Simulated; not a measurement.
Runs of the program on BiO. It takes space group R3m (No. 160, trigonal). Conventional cell: a = 4.000 Å, b = 4.000 Å, c = 9.367 Å, α = 90.00°, β = 90.00°, γ = 120.00°. Around Bi (site symmetry 3m) lie 4 O at 2.41 to 2.44 Å. Around O (site symmetry 3m) lie 4 Bi at 2.41 to 2.44 Å. The cell comes from a database or a generator and needn't be the stable form of this composition.

```csv
task,level,k mesh,cutoff (eV),points for each segment of the path,mesh quality,gap on the mesh (eV),pressure (GPa),largest force (eV/Å)
density of states,PBEsol,8 × 8 × 8,420,-,not flagged,none,-2.9,0.04
projected density of states,PBEsol,5 × 5 × 5,420,-,coarse,none,(b),0.04
band structure,r2SCAN,8 × 8 × 8,500,14,not flagged,none,-2.0,(a)
band structure,HSE06,6 × 6 × 6,420,4,not flagged,none,-,0.05
```

Alike in all rows: potentials or basis built-in PAW; no spin polarisation; cell as given; smearing fermi-dirac 0.05 eV.

Fill in the values left out.

(a) 0.02; (b) -3.0.

Caveats: some runs use coarse meshes; spin-orbit coupling is left out, which moves the levels of the heavy elements; an odd number of electrons without spin polarisation forces a metal; a magnetic or distorted state may lie lower; the PAW data sets come from PBE, with cores solved anew for the run's functional, which leaves a small shift of forces and pressure.

A k mesh can miss the band edges, and the runs leave out spin-orbit coupling on Bi.

A gap of «none» marks a metal or a gap under the smearing width.

Not every run made on this cell is shown here.

Time and hardware: 4 timed runs behind this (inputs of 2 atoms) took 2.9 to 84 s of wall time each, on 2 threads of various AMD EPYC and Arm Neoverse processors, plus one NVIDIA H100 GPU for one of the runs. Of these: r2SCAN band structure, 9.7 s on 2 threads; HSE06 band structure, 84 s on one NVIDIA H100 GPU, with 2 threads. This isn't a like-for-like benchmark. The hosts were shared, and the program was a development build.
